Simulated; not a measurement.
**Tetragonal deformation path in HgF**

Level of theory: DFT PBEsol, scalar-relativistic, plane waves, PAW. The runs took a 420 eV cutoff, a Γ-centred 12×12×12 mesh and Gaussian smearing (0.05 eV). Spin–orbit coupling is left out, which matters for the heavy elements here. No spin polarisation. Energies are free energies at this smearing, counted from the undisturbed cell; pressure is positive in compression.

The undisturbed cell (as given, not relaxed at this level; it stands at -0.5 GPa, and it needn't be the usual structure):

```
CELL_PARAMETERS angstrom
-1.83000 1.83000 5.45000
1.83000 -1.83000 5.45000
1.83000 1.83000 -5.45000
ATOMIC_POSITIONS crystal
Hg 0.11100 0.11100 0.00000
Hg 0.88900 0.88900 0.00000
F 0.32300 0.32300 0.00000
F 0.67700 0.67700 0.00000
```

At fixed volume and fractional coordinates, lengths along (0.000, 0.000, 1.000) are scaled against those across it; ρ is that ratio over its starting value.

| ρ | ΔE (meV/atom) | pressure (GPa) | gap on the mesh (eV) |
| --- | --- | --- | --- |
| 0.800 | 575.8 | 27.5 | 3.93 |
| 0.850 | 275.0 | 16.1 | 3.36 |
| 0.920 | 70.0 | ? | ? |
| 0.960 | 20.3 | 2.2 | 1.80 |
| 1.000 | 0.0 | -0.5 | 1.31 |
| 1.050 | 1.0 | -2.8 | 0.72 |
| 1.100 | ? | -4.1 | ? |
| 1.200 | 77.5 | -5.2 | 0.00 |
| 1.300 | 134.9 | -5.0 | 0.00 |

Where the gap reads zero the k-mesh, chosen for the insulator, is on the coarse side.

Problem. Give the withheld values.

Solution. pressure (GPa) at ρ = 0.920: 5.9; gap on the mesh (eV) at ρ = 0.920: 2.32; ΔE (meV/atom) at ρ = 1.100: 19.5; gap on the mesh (eV) at ρ = 1.100: 0.16.

Cost: 9 runs of about 3.1 core-minutes in all, on Arm Neoverse V2 (shared hosts).